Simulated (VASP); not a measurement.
**Si: single point with PBE+D3(BJ)**

Crystal: Si.

```
Si
1.0
     0.00000    1.90052    1.99555
     1.90052    0.00000    1.99555
     1.90052    1.90052    0.00000
Si
1
Direct
  0.00000 0.00000 0.00000
```

This cell differs from its parent crystal: strain +0.000 along x and y, +0.050 along z.

```
Program             : VASP 6.6.1
Task                : single point
Functional          : PBE
Dispersion          : D3(BJ)
Potentials or basis : VASP PAW PBE potentials, release 64 (Si)
Cutoff              : 520 eV
k mesh              : 28 × 28 × 28
Occupations         : gaussian, width 0.15 eV
Spin                : no spin polarisation
```

- Pressure: -4.6 GPa
- Band gap on the k mesh: zero (bands 2 and 3 overlap by 14.69 eV)
- Dispersion energy per atom: -0.430 eV

Levels at points of the mesh, in eV from the Fermi level:
```tsv
k point	band 1	band 2	band 3	band 4	band 5	band 6	band 7
(0.00, 0.00, 0.00)	-14.51	11.15	11.15	11.19	11.52	12.17	12.17
(0.50, 0.00, 0.00)	-7.64	-7.00	7.91	9.18	10.13	11.43	13.47
(0.50, 0.50, 0.00)	-5.83	-5.30	3.81	3.81	4.74	7.54	24.87
(0.50, 0.00, 0.50)	-5.17	-4.15	2.66	3.13	4.22	6.45	24.42
```

Wall time 82 s on 1 thread of Intel(R) Xeon(R) Platinum 8488C (Sapphire Rapids), on a shared host, peak memory 0.26 GiB.

Caveat: the cell differs from its parent crystal (strain +0.000 along x and y, +0.050 along z); the cell stands under tension.
